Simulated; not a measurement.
Se: energy above lowest point against volume scale

Results calculated with an electronic-structure code, not measured. Free energy against uniform scaling of the volume at fixed shape and fractions; periodic cell, basis, potentials, k mesh and filling as listed.

The cell before it is scaled or strained (space group R-3m, No. 166):
```
CELL_PARAMETERS angstrom
1.92500 1.11140 0.88170
-1.92500 1.11140 0.88170
0.00000 -2.22280 0.88170
ATOMIC_POSITIONS crystal
Se 0.00000 0.00000 0.00000
```

Settings of every row: functional PBE; dispersion none; potentials PAW; wave cutoff 450 eV; density cutoff 1800 eV; k mesh 11x11x11; k shift 0x0x0; occupations cold; smearing width 0.1 eV; spin none; SCF threshold exponent -7.

Limits: coarse k mesh, up to 40 meV an atom off; minimum outside the range.

| row | volume scale | V (Å³/atom) | energy above lowest point (meV/atom) |
| --- | --- | --- | --- |
| 1 | 0.9 | 10.186 | 2315.2 |
| 2 | 0.925 | 10.469 | 1919 |
| 3 | 0.95 | 10.752 | 1559.5 |
| 4 | 0.975 | 11.035 | ? |
| 5 | 1 | 11.318 | 937.2 |
| 6 | 1.025 | 11.601 | 668.3 |
| 7 | 1.05 | 11.884 | 423.9 |
| 8 | 1.075 | 12.167 | 201.8 |
| 9 | 1.1 | 12.45 | 0 |

Question: what energy above lowest point should row 4 give?

Worked fit of energy above lowest point. Take u = (V_r/V)^(2/3) − 1 with V_r = 11.46 Å³ an atom, which is twice the finite (Eulerian) strain; such expansions in the strain, on which the Birch-Murnaghan equation of state is built, carry the rest volume and the bulk modulus. The shown rows have u = 0.08173, 0.06215, 0.04343, 0.00835, -0.00812, -0.02393, -0.03912, -0.05374. Least squares give energy above lowest point = 799.05 + 16329.6 × u + 27182 × u² meV/atom; a straight line predicts inner rows, each left out in turn, worse (root mean square 41 against 0.086 meV/atom). The rows lie off it by 0.0, 0.1, 0.0, -0.1, 0.1, 0.1, 0.0, 0.0. The withheld row has u = 0.02551, so the fit gives 799.05 + 16329.6 × (0.02551) + 27182 × (0.02551)² = 1233.3 meV/atom.

The calculation gave 1233.3 meV/atom. The fit meets it to the printed digit.

Cost: 9 timed runs behind this took 1.1 to 1.4 s of wall time each (median 1.2 s), on one thread (processor not recorded). The program was a development build.
